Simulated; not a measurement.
BN, DFT, PBE, all-electron LAPW, scalar-relativistic, run on 1 thread of Arm Neoverse V1 on a shared host.

The cell is COD entry 9008997, as deposited and not checked against the literature; nothing was relaxed. The listed cell was then made from it by scaling, straining or moving an atom.

Command: `dft run input.yaml --threads 1 --pin off --max-ram 4096MiB --backend cpu --events-out ev --progress --plain --runs-dir out`

```yaml
crystal:
  lattice:
    - [2.4956170876, 0.0, 0.0]
    - [-1.2478085438, 2.161267796, 0.0]
    - [0.0, 0.0, 6.6389215727]
  atoms:
    - { symbol: B, position: [0.3333333333, 0.6666666667, 0.25] }
    - { symbol: B, position: [0.6666666667, 0.3333333333, 0.75] }
    - { symbol: "N", position: [0.3333333333, 0.6666666667, 0.75] }
    - { symbol: "N", position: [0.6666666667, 0.3333333333, 0.25] }
kpoints:
  mp_grid: { grid: [11, 11, 4] }
  band_path:
    path:
      - [0.0, 0.0, 0.0]
      - [0.5, 0.0, 0.0]
      - [0.3333333333, 0.3333333333, 0.0]
      - [0.0, 0.0, 0.0]
      - [0.0, 0.0, 0.5]
      - [0.5, 0.0, 0.5]
      - [0.3333333333, 0.3333333333, 0.5]
      - [0.0, 0.0, 0.5]
      - [0.5, 0.0, 0.5]
    npoints: 5
scf:
  occupations: { method: fermi_dirac, width: 0.02 }
hamiltonian:
  xc: pbe
  pseudopotentials: { kind: all_electron, lapw: { basis_error: 0.001 } }
output:
  forces: true
  stress: true
  eigenvalues: true
```

Task: How large is the problem that the program sets up?

Result: 48 irreducible k-points, 997 plane waves at Γ, 16 bands.

Task: About how long does it take, and how much memory does it use?

Result: 23 s of wall time for 7 SCF iterations, with a peak of 0.38 GiB. Times on shared machines scatter by tens of per cent.
